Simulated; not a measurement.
## MnS: levels along high-symmetry lines

```
Mn S
1.0
     0.00000    2.80000    2.80000
     2.80000    0.00000    2.80000
     2.80000    2.80000    0.00000
Mn S
1 1
Cartesian
  0.0000 0.0000 0.0000
  4.2000 4.2000 4.2000
```

Atom numbers follow the list: Mn1, S2.

The cell is COD entry 9008854, as deposited and not checked against the literature; nothing was relaxed.

The magnetic state is the one reached from the start moments; no search over orders was made, so it needn't be the ground state.

Method: DFT, r2SCAN, all-electron LAPW, scalar-relativistic.

Settings: a Γ-centred 10×10×10 k mesh, Fermi–Dirac smearing of 0.05 eV, basis error target 0.5 meV/atom, spin-polarised from start moments Mn1 4 μB, ending with a cell moment of 5.00 μB.

Points in fractions of the reciprocal vectors of this cell: Γ (0, 0, 0), X (-0.5, -0.5, 0), U (-0.375, -0.375, 0.25), K (-0.375, 0, 0.375), L (0, 0, 0.5), W (-0.5, -0.25, 0.25). The path joins them by straight lines in the order Γ–X–U–K–Γ–L–W–X; legs that retrace an earlier one aren't tabulated. Energies are in eV from the top of the valence band.

**Question.** Is there a gap, and where are the band edges?

**Answer.** 0.59 eV, indirect from Γ to X (-0.5, -0.5, 0).

**Question.** List the levels between -20 and 6 eV at the symmetry points.

**Answer.** 
Γ spin-up: -14.53, -5.32 (×3), -3.72 (×2), 0.00 (×3), 1.24
Γ spin-down: -14.20, -3.32 (×3), 1.78 (×2), 2.54, 4.00 (×3)
X spin-up: -13.61, -6.19, -4.59 (×2), -3.67, -3.52, -3.13, -2.51 (×2), 2.87, 4.48
X spin-down: -13.31, -5.22, -3.47 (×2), 0.59, 1.69, 2.29 (×2), 2.33, 5.28
U spin-up: -13.63, -5.82, -4.89, -4.75, -3.87, -3.63, -3.25, -2.68, -1.99, 3.78, 5.67
U spin-down: -13.32, -4.83, -4.20, -3.39, 0.77, 1.72, 1.90, 2.67, 2.77, 5.81
K spin-up: -13.63, -5.82, -4.89, -4.75, -3.87, -3.63, -3.25, -2.68, -1.99, 3.78, 5.67
K spin-down: -13.32, -4.83, -4.20, -3.39, 0.77, 1.72, 1.90, 2.67, 2.77, 5.81
L spin-up: -13.83, -5.97, -5.08 (×2), -3.62 (×2), -3.40, -1.04 (×2), 3.20
L spin-down: -13.53, -5.34, -3.28 (×2), 1.79, 1.93 (×2), 2.94 (×2), 4.73
W spin-up: -13.60, -5.53, -5.32, -4.58, -3.75, -3.40, -3.39, -3.10, -2.14, 4.79
W spin-down: -13.30, -4.48, -4.45, -3.62, 0.70, 1.46, 2.21, 2.48, 3.01

Kohn–Sham gaps of semilocal functionals usually fall short of measured ones.

Run time: the run behind this (2 atoms in its input) needed 88 s (wall time) on one thread (processor not recorded). The program was a development build.
